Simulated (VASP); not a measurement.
# SiO2: single point with PBE

SiO2:

```
Si O
1.0
     5.01972    0.00000    0.00000
    -2.50986    4.34721    0.00000
     0.00000    0.00000    5.50901
Si O
3 6
Direct
  0.00000 0.47645 0.33333
  0.52355 0.52355 0.00000
  0.47645 0.00000 0.66667
  0.15857 0.74412 0.53885
  0.58555 0.84143 0.87218
  0.25588 0.41445 0.20551
  0.41445 0.25588 0.79449
  0.84143 0.58555 0.12782
  0.74412 0.15857 0.46115
```

The cell comes from a database or a generator and needn't be the stable form of this composition.

```
Program                : VASP 6.6.1
Task                   : single point
Functional             : PBE
Potentials or basis    : VASP PAW PBE potentials, release 64 (Si, O)
Cutoff                 : 520 eV
k mesh                 : 6 × 6 × 4
Occupations            : gaussian, width 0.02 eV
Spin                   : no spin polarisation
Dipole correction      : no
Further INCAR settings : ALGO = Normal; EDIFF = 1e-07; NBANDS = 34
```

```json
{
  "Pressure": "0.1 GPa",
  "Largest force": "0.010 eV/Å",
  "Band gap on the k mesh": "5.68 eV, indirect (least direct gap 6.02 eV)"
}
```

Forces in eV/Å, atoms in the order of the input:
```
Si   0.005 -0.009  0.000
Si   0.005  0.009  0.000
Si  -0.010  0.000  0.000
O    0.007 -0.004 -0.003
O   -0.007 -0.004 -0.003
O    0.000  0.009 -0.003
O    0.007  0.004  0.003
O    0.000 -0.009  0.003
O   -0.007  0.004  0.003
```

Levels at points of the mesh, in eV from the valence-band top:
```tsv
k point	band 20	band 21	band 22	band 23	band 24	band 25	band 26	band 27	band 28	band 29
(0.00, 0.00, 0.00)	-0.95	-0.95	-0.50	-0.33	-0.33	5.68	9.07	9.07	9.34	9.34
(0.50, 0.00, 0.00)	-1.08	-1.02	-0.80	-0.26	-0.01	7.84	8.62	9.44	9.51	10.11
(0.00, 0.00, 0.50)	-1.55	-1.13	-0.13	-0.13	-0.12	7.58	7.58	8.78	9.56	9.56
(0.50, 0.00, 0.50)	-1.15	-0.84	-0.76	-0.60	-0.21	8.39	8.95	9.40	9.57	9.96
```

It took 39 s on 1 thread of Intel(R) Xeon(R) 6975P-C (Granite Rapids) (shared host), peak memory 0.27 GiB.

A k mesh can miss the band edges.
